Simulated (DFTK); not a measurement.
The system is TiPd.

```
Pd Ti
1.0
     2.81471    0.00000    0.00000
     0.00000    2.81471    0.00000
     0.00000    0.00000    3.86576
Pd Ti
1 1
Direct
  0.50000 0.50000 0.50000
  0.00000 0.00000 0.00000
```

The cell comes from a database or a generator and needn't be the stable form of this composition.

Base run:

```yaml
Program: DFTK 0.8.2
Functional: SCAN
Potentials_or_basis: SG15 1.2 (PBE)
Cutoff: 1225 eV
k_mesh: 7 × 7 × 6
Occupations: fermi-dirac, width 0.05 eV
Spin: no spin polarisation
```

Its results: band gap on the k mesh none (metal or under the smearing width); pressure -2.6 GPa.

**Question.** The run is repeated on the same cell with these changes: functional from SCAN to TASK. What comes out?

**Answer.** Band gap on the k mesh none (metal or under the smearing width); pressure 3.8 GPa.

Caveats: the potentials were made for another functional, which shifts forces and pressure.

Wall times with 2 atoms in the input: TASK band structure, 5.3 min; SCAN band structure, 5.5 min. They ran on one thread of Intel Xeon 6975P-C (Granite Rapids). The times give a sense of scale, and aren't a controlled comparison. The hosts were shared with other jobs, which can slow a run.
